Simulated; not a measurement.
Space group P4_2/mnm (No. 136). a = 6.261 Å, b = 6.261 Å, c = 6.482 Å, α = 90.00°, β = 90.00°, γ = 90.00°
```
atom site symmetry x y z
  Ga    8j       ..m  0.1521  0.1521  0.2567
  Ga    4c     2/m..  0.0000  0.5000  0.0000
  Co    4f m.2m  0.3448  0.3448  0.0000
```

Equation of state of this Ga3Co structure (not necessarily the ground state), with shape and atoms relaxed at each volume where symmetry leaves them free. It has no gap at any of these volumes. All numbers below come from an electronic-structure code, DFT PBE, scalar-relativistic, plane waves, PAW.

Cutoff 420 eV; k points 6×6×6 on the computed 16-atom cell (Γ-centred); Gaussian smearing, width 0.10 eV; no spin polarisation.

| V (Å³/atom) | E − E(largest V) (meV/atom) | P (GPa) |
| --- | --- | --- |
| 13.974 | 48.77 | 16.99 |
| 14.451 | 6.55 | 11.58 |
| 14.927 | -20.92 | 7.04 |
| 15.404 | -35.98 | 3.22 |
| 15.880 | -40.60 | -0.01 |
| 16.356 | -36.42 | -2.71 |
| 16.833 | -24.86 | -4.97 |
| 17.468 | 0.00 | -7.41 |

**Question.** Fit a third-order Birch–Murnaghan equation to E(V).

**Answer.** V0 = 15.88 Å³/atom, B0 = 98 GPa, B0' = 4.7.

Wall times with 16 atoms in the input, where recorded: PBE fixed-volume relaxation (7 runs), 58 to 77 s each; PBE cell relaxation, 78 s. They ran on 4 threads (processor not recorded). This isn't a like-for-like benchmark. The program was a development build.
